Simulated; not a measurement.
Take a crystal in which K has been replaced by Rb on all its sites, with the cell rescaled by a rough guess (in some cases also distorted within its space group) and nothing relaxed:

```yaml
crystal:
  lattice:
    - [0.00000, 4.79348, 4.79348]
    - [4.79348, 0.00000, 4.79348]
    - [4.79348, 4.79348, 0.00000]
  atoms:
    - { symbol: Rb, position: [0.75000, 0.75000, 0.75000] }
    - { symbol: Rb, position: [0.25000, 0.25000, 0.25000] }
    - { symbol: In, position: [0.50000, 0.50000, 0.50000] }
    - { symbol: Sb, position: [0.00000, 0.00000, 0.00000] }
    - { symbol: F, position: [0.76963, 0.23037, 0.23037] }
    - { symbol: F, position: [0.23037, 0.23037, 0.76963] }
    - { symbol: F, position: [0.23037, 0.76963, 0.76963] }
    - { symbol: F, position: [0.23037, 0.76963, 0.23037] }
    - { symbol: F, position: [0.76963, 0.23037, 0.76963] }
    - { symbol: F, position: [0.76963, 0.76963, 0.23037] }
```

Computed with DFT r2SCAN, scalar-relativistic, plane waves, PAW.

Cutoff 500 eV; k points 6×6×6 on the computed 10-atom cell (Γ-centred); Gaussian smearing, width 0.02 eV; no spin polarisation.

**Question.** Will this cell want to expand or contract, and how hard?

**Answer.** The pressure is -1.3 GPa (positive in compression), so the cell would contract.

**Question.** Is it a metal on this mesh?

**Answer.** No: the gap is 2.10 eV, the least direct gap 2.10 eV.

**Question.** What is its energy against the elements in their standard states?

**Answer.** -2.454 eV/atom at this unrelaxed geometry, with the elements in the same functional.

Spin-orbit coupling is left out, which matters for the bands of heavy elements.

Run times: 5 timed runs behind this took 9 to 77 s of wall time each (median 40 s), on 1 to 2 threads (processor not recorded). For example: r2SCAN single point, 31 s on 2 threads. The program was a development build.
